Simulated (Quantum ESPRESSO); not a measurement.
VO2:

```
V O
1.0
     4.50720    0.00000    0.00000
     0.00000    4.50720    0.00000
     0.00000    0.00000    3.04445
V O
2 4
Cartesian
  2.2536 2.2536 1.5222
  0.0000 0.0000 0.0000
  0.9031 3.6041 1.5222
  3.6041 0.9031 1.5222
  3.1567 3.1567 0.0000
  1.3505 1.3505 0.0000
```

The cell is a database's computed one.

```yaml
Program: Quantum ESPRESSO 7.5
Task: single point
Functional: PBE
Potentials_or_basis: SSSP 1.3 efficiency PBE
Cutoff: 748 eV
Density_cutoff: 5987 eV
k_mesh: 6 × 6 × 9
Occupations: fermi-dirac, width 0.05 eV
Spin: collinear spin, ferromagnetic start
Starting_moments: "[2.0, 2.0, 0.0, 0.0, 0.0, 0.0] μB"
```

On this cell: pressure -9.3 GPa; largest force 0.246 eV/Å; net moment 2.00 μB per cell; site moments V +0.86; O -0.07 μB; band gap on the k mesh none (metal or under the smearing width).

The same run follows on a disturbed copy (atoms moved at random, drawn with an rms of 0.05 Å):

```
V O
1.0
     4.50720    0.00000    0.00000
     0.00000    4.50720    0.00000
     0.00000    0.00000    3.04445
V O
2 4
Direct
  0.49791 0.49166 0.50320
  0.00105 0.99702 0.00285
  0.21229 0.79648 0.50109
  0.80717 0.20792 0.50726
  0.70019 0.69101 0.99238
  0.31424 0.29803 0.99498
```

Problem. What does the disturbed cell give?

Solution. The energy (extrapolated to zero smearing) moves by +8.7 meV/atom; pressure -8.8 GPa; largest force 1.002 eV/Å; net moment 2.00 μB per cell; site moments V +0.78, +0.93; O -0.07, -0.06 μB; band gap on the k mesh none (metal or under the smearing width).

Forces in eV/Å, atoms in the order of the input:
```
V    0.232  0.343  0.136
V   -0.162 -0.288  0.094
O   -0.690  0.435 -0.069
O    0.542 -0.823 -0.181
O    0.417  0.516  0.014
O   -0.340 -0.183  0.006
```

Stress tensor (GPa, compression positive):
```
 -2.90  -0.84  -0.16
 -0.84  -3.35  -0.14
 -0.16  -0.14 -20.26
```

Caveats: semilocal functionals often make such compounds metallic where correlation or magnetic order opens a gap, which also shifts bond lengths.

Run times: of two timed runs behind this (PBE single point; inputs of 6 atoms), the shorter needed 2.4 min of wall time and the longer 8 min, on 2 MPI ranks of Arm Neoverse V1. Launch command of the longer: `OMP_NUM_THREADS=1 mpirun -n 2 pw.x -nk 2 -in pw.in > pw.out`. The hosts were shared with other jobs, which can slow a run.
